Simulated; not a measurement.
# KNbO3 (Pm-3m): equation of state with a fit, by script

Where is the equilibrium volume of KNbO3 (Pm-3m), and how stiff is it? Wanted for KNbO3 (Pm-3m): an equation of state with a fit.

Program: an electronic-structure code, driven from Python. Level of theory: DFT PBEsol, plane waves, PAW. These are calculated values, not measurements.

### 1 Starting point

Symmetry: Pm-3m, No. 221, cubic system. Conventional cell: a = 4.029 Å, b = 4.029 Å, c = 4.029 Å, α = 90.00°, β = 90.00°, γ = 90.00°. K (site symmetry m-3m) is surrounded by 12 O at 2.85 Å. Around Nb (site symmetry m-3m) lie 6 O at 2.01 Å. O (site symmetry 4/mmm) has 2 Nb at 2.01 Å and 4 K at 2.85 Å as nearest neighbours.

No structure file is read: the coordinates are typed or built in the script.

### 2 The code

The input, knbo3_eos.py:

```python
import warnings

import dft as az
import numpy as np
from pymatgen.analysis.eos import EOS

XC = 'pbesol'
FILLING = 'fermi_dirac'
WIDTH_EV = 0.02
ECUT = 500
KGRID = (6, 6, 6)

vectors0 = np.array([
    [4.029183, 0.0, 0.0],
    [0.0, 4.029183, 0.0],
    [0.0, 0.0, 4.029183],
])
sites = [
    ('K', [0.0, 0.0, 0.0]),
    ('Nb', [0.5, 0.5, 0.5]),
    ('O', [0.0, 0.5, 0.5]),
    ('O', [0.5, 0.0, 0.5]),
    ('O', [0.5, 0.5, 0.0]),
]


def crystal_on(cell):
    crystal = az.Crystal(lattice=az.Lattice.of(cell))
    for symbol, position in sites:
        crystal = crystal.atom(symbol, position)
    return crystal

warnings.simplefilter('ignore', az.DeckWarning)

volumes, energies, pressures = [], [], []
for scale in np.linspace(0.94, 1.06, 7):
    cell = vectors0 * scale ** (1 / 3)
    calc = (
        crystal_on(cell).calculation()
        .functional(XC)
        .pseudopotentials('paw')
        .occupations(FILLING, width=WIDTH_EV)
        .basis(ECUT)
        .kpoints(*KGRID)
        .stress()
    )
    rep = calc.run(threads=1, backend='cpu').report
    volumes.append(abs(np.linalg.det(cell)) / len(sites))
    energies.append(rep['free_energy_ev'] / len(sites))
    pressures.append(np.trace(rep['stress_gpa']) / 3)
    print(f'V = {volumes[-1]:8.4f} A^3/atom  F = {energies[-1]:.5f} eV/atom  P = {pressures[-1]:8.3f} GPa')

for form in ['vinet', 'birch_murnaghan']:
    fit = EOS(eos_name=form).fit(volumes, energies)
    print(f'{form:18s} V0 {fit.v0:8.4f} A^3/atom  B0 {fit.b0_GPa:7.1f} GPa  B1 {fit.b1:5.2f}')
```

### 3 What the engine is handed

The engine receives this input (first run):

```yaml
crystal:
  lattice:
    - [3.946931696272892, 0.0, 0.0]
    - [0.0, 3.946931696272892, 0.0]
    - [0.0, 0.0, 3.946931696272892]
  atoms:
    - { symbol: K, position: [0.0, 0.0, 0.0] }
    - { symbol: Nb, position: [0.5, 0.5, 0.5] }
    - { symbol: O, position: [0.0, 0.5, 0.5] }
    - { symbol: O, position: [0.5, 0.0, 0.5] }
    - { symbol: O, position: [0.5, 0.5, 0.0] }
basis:
  ecutwfc: 500.0
kpoints:
  mp_grid:
    grid: [6, 6, 6]
hamiltonian:
  xc: pbesol
  pseudopotentials:
    kind: paw
scf:
  occupations:
    method: fermi_dirac
    width: 0.02
output:
  stress: true
```

### 4 The run

Launch:

```bash
$ python knbo3_eos.py
```

What it wrote:

```text
V =  12.2973 A^3/atom  F = -1539.85639 eV/atom  P =    6.089 GPa
V =  12.5589 A^3/atom  F = -1539.86270 eV/atom  P =    1.721 GPa
V =  12.8206 A^3/atom  F = -1539.86227 eV/atom  P =   -2.179 GPa
V =  13.0822 A^3/atom  F = -1539.85581 eV/atom  P =   -5.659 GPa
V =  13.3438 A^3/atom  F = -1539.84398 eV/atom  P =   -8.765 GPa
V =  13.6055 A^3/atom  F = -1539.82737 eV/atom  P =  -11.533 GPa
V =  13.8671 A^3/atom  F = -1539.80648 eV/atom  P =  -14.000 GPa
vinet              V0  12.6708 A^3/atom  B0   190.3 GPa  B1  4.48
birch_murnaghan    V0  12.6706 A^3/atom  B0   190.4 GPa  B1  4.54
```

Wall time 19 s (1 thread of Arm Neoverse V1, shared host); peak memory 0.5 GiB.

### 5 Inputs of later runs

The engine's inputs for some of the other runs:

Run 2, against run 1:

```diff
@@ -3,3 +3,3 @@
-    - [3.946931696272892, 0.0, 0.0]
-    - [0.0, 3.946931696272892, 0.0]
-    - [0.0, 0.0, 3.946931696272892]
+    - [3.974727905714826, 0.0, 0.0]
+    - [0.0, 3.974727905714826, 0.0]
+    - [0.0, 0.0, 3.974727905714826]
```

Run 3, against run 1:

```diff
@@ -3,3 +3,3 @@
-    - [3.946931696272892, 0.0, 0.0]
-    - [0.0, 3.946931696272892, 0.0]
-    - [0.0, 0.0, 3.946931696272892]
+    - [4.002140688555147, 0.0, 0.0]
+    - [0.0, 4.002140688555147, 0.0]
+    - [0.0, 0.0, 4.002140688555147]
```

Run 4, against run 1:

```diff
@@ -3,3 +3,3 @@
-    - [3.946931696272892, 0.0, 0.0]
-    - [0.0, 3.946931696272892, 0.0]
-    - [0.0, 0.0, 3.946931696272892]
+    - [4.029183, 0.0, 0.0]
+    - [0.0, 4.029183, 0.0]
+    - [0.0, 0.0, 4.029183]
```

### 6 The runs side by side

The 7 runs, in the order started:

```tsv
run	volume (Å³/atom)	energy from run 2 (meV/atom)	pressure (GPa)	SCF cycles	CPU time (s)
1	12.297	6.31	6.09	7	2.4
2	12.559	0.00	1.72	7	2.3
3	12.821	0.44	-2.18	7	2.2
4	13.082	6.89	-5.66	7	2.3
5	13.344	18.72	-8.76	7	2.3
6	13.605	35.34	-11.53	7	2.4
7	13.867	56.22	-14.00	7	2.4
```

### 7 Summary of results

| quantity | value |
| --- | --- |
| runs compared | 7 |
| range of energy | 56.22 meV/atom |
| lowest point, volume (Å³/atom) | 12.559 |
| equilibrium volume (fit) | 12.67 Å³/atom |
| bulk modulus (fit) | 190 GPa |

A third-order Birch-Murnaghan fit through the 7 points has its minimum at 12.67 Å³ an atom, 3.1 % below the typed cell, with a bulk modulus of 190 GPa and dB/dP = 4.5. From that minimum the energy rises by 6.9 meV an atom on the compressed side and 56.8 meV on the expanded side. The window is off centre, so dB/dP is rough. Reading the output:
- Spin is left out of this run.
- Pressure is positive in compression.
- At these settings the cell as given stands under about -6 GPa, so it isn't at this functional's equilibrium volume.
- The structure comes from a database of computed cells and needn't be a stable or known phase.
